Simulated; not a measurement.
Input and command of a plane-wave DFT calculation:

```yaml
crystal:
  lattice:
    - [4.4779393589, -2.7766197174, 0.0245277378]
    - [4.4913948104, 2.7976558426, 0.0762554451]
    - [-2.1609167534, 0.0367387764, 4.782231123]
  atoms:
    - { symbol: Al, position: [0.0741403256, 0.2485436624, 0.5907570292] }
    - { symbol: Al, position: [0.9315138599, 0.7495618953, 0.413959836] }
    - { symbol: Al, position: [0.2421455194, 0.0653572609, 0.070735014] }
    - { symbol: Al, position: [0.7338144156, 0.9319290981, 0.9116201762] }
    - { symbol: O, position: [0.1804307476, 0.3966007419, 0.3506821863] }
    - { symbol: O, position: [0.0583092399, 0.9576286923, 0.2350868168] }
    - { symbol: O, position: [0.6095731265, 0.8104258886, 0.1403128305] }
    - { symbol: O, position: [0.8344030728, 0.6009621811, 0.6663607246] }
    - { symbol: O, position: [0.9386501916, 0.0515776553, 0.7514952312] }
    - { symbol: O, position: [0.3970195009, 0.1874129242, 0.8689901553] }
basis:
  ecutwfc: 420
kpoints:
  mp_grid: { grid: [6, 6, 6] }
hamiltonian:
  xc: lda
scf:
  occupations: { method: gaussian, width: 0.05 }
output:
  forces: true
  stress: true
  eigenvalues: true
  write_density: true
  write_potential: true
  elf: true
  volumetric_format: npy
```

```bash
dft run input.yaml --threads 2 --pin off --max-ram 5120MiB --backend cpu --events-out ev --progress --plain --runs-dir out
```

Processor: Intel(R) Xeon(R) 6975P-C (Granite Rapids), 2 threads, on a host shared with other jobs.

Q: Estimate time, memory and problem size.

A: About 14 s on 2 threads of Intel(R) Xeon(R) 6975P-C (Granite Rapids), with other jobs on the host, peak memory 0.6 GiB. It solves 34 bands at 112 k points (the mesh reduced by symmetry) with about 2331 plane waves, in 8 SCF iterations.
